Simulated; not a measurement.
Sr2Si, one structure, two calculations

Cell: a structure deposited in the COD whose atoms were relaxed with PBE, the cell held.

```cif
data_Sr2Si
_symmetry_space_group_name_H-M 'Pnma'
_symmetry_Int_Tables_number 62
_cell_length_a 8.1300
_cell_length_b 5.1600
_cell_length_c 9.5400
_cell_angle_alpha 90.000
_cell_angle_beta 90.000
_cell_angle_gamma 90.000
loop_
_atom_site_label
_atom_site_type_symbol
_atom_site_symmetry_multiplicity
_atom_site_Wyckoff_symbol
_atom_site_fract_x
_atom_site_fract_y
_atom_site_fract_z
Sr1 Sr 4 c 0.8493 0.2500 0.0781
Sr5 Sr 4 c 0.9807 0.2500 0.6740
Si Si 4 c 0.2465 0.2500 0.1016
```

One atom of each set is listed.

First run. Level of theory: DFT, PBE, plane waves and PAW, scalar-relativistic, 420 eV cutoff, Γ-centred 4×6×3 k-points, Fermi–Dirac smearing 0.02 eV.

| site | V_zz (10²¹ V/m²) | η |
| --- | --- | --- |
| Sr1 | 2.77 | 0.19 |
| Sr5 | 2.28 | 0.54 |
| Si | 0.31 | 0.32 |

Second run. The same atoms and settings, except that the functional is r2SCAN and the cutoff is 500 eV.

Task: Given the first result, estimate the second.

Result: 

| site | V_zz | η | change of V_zz |
| --- | --- | --- | --- |
| Sr1 | 2.92 | 0.25 | +0.15 |
| Sr5 | 2.43 | 0.46 | +0.15 |
| Si | 0.29 | 0.31 | -0.02 |

The largest change of V_zz is on Sr1, from 2.77 to 2.92. In per cent, |V_zz| changes by +5 to +6 on Sr (all sites that start above 0.5).

Without spin–orbit coupling (the program notes it for Sr) the gradients can shift by some per cent, and by up to a factor of two, as the program warns.
For the first run: With a gap of 0.4 eV on this mesh, small gradients can still move by 0.1 × 10²¹ V/m² or more as the k-mesh gets denser.
For the second run: With a gap of 0.6 eV on this mesh, small gradients can still move by 0.1 × 10²¹ V/m² or more as the k-mesh gets denser.

Time and hardware: of two timed runs behind this (inputs of 12 atoms), the shorter needed 99 s of wall time and the longer 1.8 min, on one thread of Intel Xeon Platinum 8259CL (Skylake/Cascade Lake). Launch command: `dft run input.yaml --threads 1 --pin off --max-ram 2560MiB --backend cpu --events-out ev --progress --plain --runs-dir out`. The hosts were shared, and the program was a development build.
